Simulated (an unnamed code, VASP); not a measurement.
Given: the input of a run of VASP 6.6.1 on Nb2N.

File INCAR:

```
SYSTEM = Nb2N
ALGO = Fast ; EDIFF = 1E-6
ENCUT = 520 ; GGA = PE
ISIF = 2 ; ISMEAR = -1
LASPH = .True. ; LCHARG = .False.
LREAL = .False. ; LWAVE = .False.
NELM = 80 ; PREC = Accurate
SIGMA = 0.05
```

The input KPOINTS:

```
k-points
0
Gamma
  10 10 6
  0 0 0
```

Contents of POSCAR:

```
Nb2N
1.0
    3.1574200603      0.0157871003      0.0000000000
   -1.5650380002      2.7265124324      0.0000000000
    0.0000000000      0.0000000000      4.8566930000
Nb N
2 1
Direct
    0.3333333333      0.6666666667      0.7475800000
    0.6666666667      0.3333333333      0.2524200000
    0.0000000000      0.0000000000      0.5000000000
```

Potentials or basis: VASP PAW PBE potentials, release 64 (Nb_sv, N).

Command:

```sh
$ cat potpaw_PBE.64/Nb_sv/POTCAR potpaw_PBE.64/N/POTCAR > POTCAR
$ mpirun -np 1 vasp_std > vasp.out
```

Question: Translate it to the unnamed code. Potentials there: unnamed-code PAW.

Answer: As run (the cutoff follows the program's own potentials):

Contents of input.yaml:

```yaml
crystal:
  lattice:
    - [3.1574200603, 0.0157871003, 0.0]
    - [-1.5650380002, 2.7265124324, 0.0]
    - [0.0, 0.0, 4.856693]
  atoms:
    - { symbol: Nb, position: [0.3333333333, 0.6666666667, 0.74758] }
    - { symbol: Nb, position: [0.6666666667, 0.3333333333, 0.25242] }
    - { symbol: "N", position: [0.0, 0.0, 0.5] }
hamiltonian:
  xc: pbe
  pseudopotentials: { kind: paw }
kpoints:
  mp_grid: { grid: [10, 10, 6] }
scf:
  occupations: { method: fermi_dirac, width: 0.05 }
output:
  forces: true
  stress: true
  eigenvalues: true
```

Potentials or basis: unnamed-code PAW.

Command:

```console
$ dft run input.yaml --threads 2 --pin off --max-ram 5632MiB --backend cpu --events-out ev --progress --plain --runs-dir out
```

Both were run:

|  | VASP | unnamed code | unnamed code less VASP |
| --- | --- | --- | --- |
| gap on the k mesh at the Fermi level (eV) | none | none | - |
| pressure (GPa) | -3.7 | -3.3 | +0.40 |
| largest component of the traceless stress (GPa) | 1.43 | 1.43 | +0.007 |
| rms of the force components (eV/Å) | 0.112 | 0.110 | -0.0018 |

Atom by atom the forces differ by 0.002 eV/Å (rms over components). A gap of «none» marks a metal or a gap that the smearing closes. With one functional, cell and mesh, what is left measures potentials, basis and numerics.

Time and hardware:

- unnamed code: 4.9 s of wall time on 2 threads of an Arm Neoverse V2, started by `dft run input.yaml --threads 2 --pin off --max-ram 5632MiB --backend cpu --events-out ev --progress --plain --runs-dir out`.

Each run was timed once on a host shared with other jobs, which can slow it. A time includes anything else that the run computed. The unnamed code was a development build. These times show the scale of the cost.
